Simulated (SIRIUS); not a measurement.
Here is a SIRIUS 7.10.0 calculation.

sirius.json

```json
{
  "control": {
    "processing_unit": "cpu",
    "verbosity": 2,
    "num_bands_to_print": 16,
    "print_forces": true,
    "print_stress": true
  },
  "parameters": {
    "electronic_structure_method": "pseudopotential",
    "xc_functionals": ["XC_GGA_X_PBE", "XC_GGA_C_PBE"],
    "gk_cutoff": 9.2,
    "pw_cutoff": 18.4,
    "ngridk": [9, 9, 9],
    "shiftk": [0, 0, 0],
    "smearing": "fermi_dirac",
    "smearing_width": 0.0018374661,
    "num_bands": 16,
    "num_mag_dims": 0,
    "num_dft_iter": 100,
    "energy_tol": 1e-08,
    "density_tol": 1e-06
  },
  "iterative_solver": {
    "type": "davidson",
    "min_tolerance": 1e-09,
    "tolerance_scale": [0.1, 0.25]
  },
  "mixer": {
    "type": "anderson",
    "beta": 0.7,
    "max_history": 8
  },
  "settings": {
    "tol_ne": 1e-10,
    "pseudo_grid_cutoff": 6.5
  },
  "unit_cell": {
    "lattice_vectors": [
      [0.0, 5.004856493122, 5.004856493122],
      [5.004856493122, 0.0, 5.004856493122],
      [5.004856493122, 5.004856493122, 0.0]
    ],
    "atom_coordinate_units": "lattice",
    "atom_types": ["As", "Al"],
    "atom_files": {
      "As": "As.json",
      "Al": "Al.json"
    },
    "atoms": {
      "As": [
        [0.0, 0.0, 0.0]
      ],
      "Al": [
        [0.5, 0.5, 0.5]
      ]
    }
  }
}
```

Potentials or basis: PseudoDojo 0.4.1 PBE standard (scalar relativistic).

Command:

```console
$ upf_to_json As.upf
$ upf_to_json Al.upf
$ OMP_NUM_THREADS=1 sirius.scf --input=sirius.json --output=out.json --task=0
```

(1) Estimate the pressure.

(2) Estimate the band gap on the k mesh.

Results:

(1) 0.1 GPa.

(2) none (metal or under the smearing width).

The PBE single point behind this (2 atoms in its input) took 39 s on one thread of Arm Neoverse V2. The host was shared with other jobs.
